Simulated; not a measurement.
## ZrO2 (P2_1/c) under strain

ZrO2 (P2_1/c) from a database structure, relaxed with r2SCAN in a plane-wave code. It is monoclinic, P2_1/c (No. 14); conventional cell a = 5.154 Å, b = 5.226 Å, c = 5.331 Å, β = 99.4°, 11.80 Å³ an atom. Around Zr lie 7 O at 2.05–2.27 Å; around O lie 3 Zr at 2.05–2.16 Å; around O lie 4 Zr at 2.15–2.27 Å.

The axes x, y and z are those of this cell:
```
Zr O
1.0
     5.15391    0.00000    0.00128
     0.00000    5.22593    0.00000
    -0.87255    0.00000    5.25890
Zr O
4 8
Direct
  0.72387 0.95788 0.79028
  0.72387 0.54212 0.29028
  0.27613 0.45788 0.70972
  0.27613 0.04212 0.20972
  0.06891 0.16702 0.84457
  0.06891 0.33298 0.34457
  0.55036 0.25729 0.02213
  0.44964 0.75729 0.47787
  0.55036 0.24271 0.52213
  0.44964 0.74271 0.97787
  0.93109 0.66702 0.65543
  0.93109 0.83298 0.15543
```

Unstrained: PBE gives an indirect gap of 3.663 eV, from Γ to Y₂; the least direct gap is 3.731 eV at k = (-1/2, 0, 1/6). With r2SCAN the valence top lies at Γ and the conduction bottom at Y₂, 4.155 eV higher; the smallest vertical gap, at k = (-1/2, 0, 1/6), is 4.219 eV. HSE06 gives an indirect gap of 5.208 eV, from Γ to Y₂; the least direct gap is 5.280 eV at k = (-1/2, 0, 1/6). Meshes: PBE 6×6×6, r2SCAN 6×6×6, HSE06 4×4×4. Strains are changes of length per length. After each strain the atoms were relaxed again with r2SCAN within the symmetry that the strain leaves, so tilts or polar shifts that break it weren't tested; points keep the names that they have in the unstrained zone. (Simulation; spin polarisation is off.)

Changes of the least gap in eV (an overlap counts as a negative gap):

| strain | volume change (%) | space group | PBE | r2SCAN | HSE06 | energy rise, r2SCAN (meV/atom) |
| --- | --- | --- | --- | --- | --- | --- |
| uniaxial -3.0 % along z | -3.0 | P2_1/c | +0.126 | +0.126 | +0.144 | 7.7 |
| uniaxial -2.0 % along z | -2.0 | P2_1/c | +0.055 | +0.055 | +0.063 | 3.5 |
| uniaxial -1.0 % along z | -1.0 | P2_1/c | +0.007 | +0.008 | +0.008 | 0.9 |
| uniaxial +1.0 % along z | +1.0 | P2_1/c | +0.031 | +0.031 | +0.031 | 0.9 |
| uniaxial +2.0 % along z | +2.0 | P2_1/c | +0.074 | +0.074 | +0.076 | 3.9 |
| uniaxial +3.0 % along z | +3.0 | P2_1/c | +0.119 | +0.119 | +0.124 | 9.0 |

Uniaxial -3.0 % along z, other directions held. HSE06: the gap goes from 5.208 to 5.352 eV (+0.144 eV); the edges go from Γ → Y₂ to (-0.104, 0, 0.083) → (0.427, 0, 0.203). Stress change with r2SCAN, compression positive: xx +2.51, yy +4.45, zz +6.92, xz +0.84 GPa.

Uniaxial -2.0 % along z, other directions held. HSE06: the gap goes from 5.208 to 5.271 eV (+0.063 eV); the edges go from Γ → Y₂ to Γ → (0.448, 0, 0.130). Stress change with r2SCAN, compression positive: xx +1.63, yy +3.08, zz +4.60, xz +0.46 GPa.

Uniaxial -1.0 % along z, other directions held. HSE06: the gap goes from 5.208 to 5.216 eV (+0.008 eV). Stress change with r2SCAN, compression positive: xx +0.82, yy +1.61, zz +2.35, xz +0.16 GPa.

Uniaxial +1.0 % along z, other directions held. HSE06: the gap goes from 5.208 to 5.239 eV (+0.031 eV). Stress change with r2SCAN, compression positive: xx -0.95, yy -1.65, zz -2.63, xz -0.02 GPa.

Uniaxial +2.0 % along z, other directions held. HSE06: the gap goes from 5.208 to 5.284 eV (+0.076 eV). Stress change with r2SCAN, compression positive: xx -1.98, yy -3.17, zz -5.47, xz +0.06 GPa.

Uniaxial +3.0 % along z, other directions held. HSE06: the gap goes from 5.208 to 5.332 eV (+0.124 eV). Stress change with r2SCAN, compression positive: xx -3.01, yy -4.49, zz -8.27, xz +0.21 GPa.

Where an edge lies off the special points, it is a point of the mesh or the k point where a search put PBE's edge or least direct gap, reused for the other functionals, whose own edges may lie a little apart.

Coordinates of k points refer to the reciprocal vectors of the primitive cell of the runs.

The meshes of the hybrids are coarse, so their gaps aren't converged to the digits shown.

Wall-clock times with 12 atoms in the input: PBE single point (7 runs), 3.1 to 26 s each; r2SCAN single point (7 runs), 4.8 to 32 s each; HSE06 single point (7 runs), 75 s to 2 min each. They ran on one NVIDIA H100 GPU, with 2 threads of AMD EPYC 7R13 (Zen 3). This isn't a like-for-like benchmark. The hosts were shared with other jobs. The program was a development build.
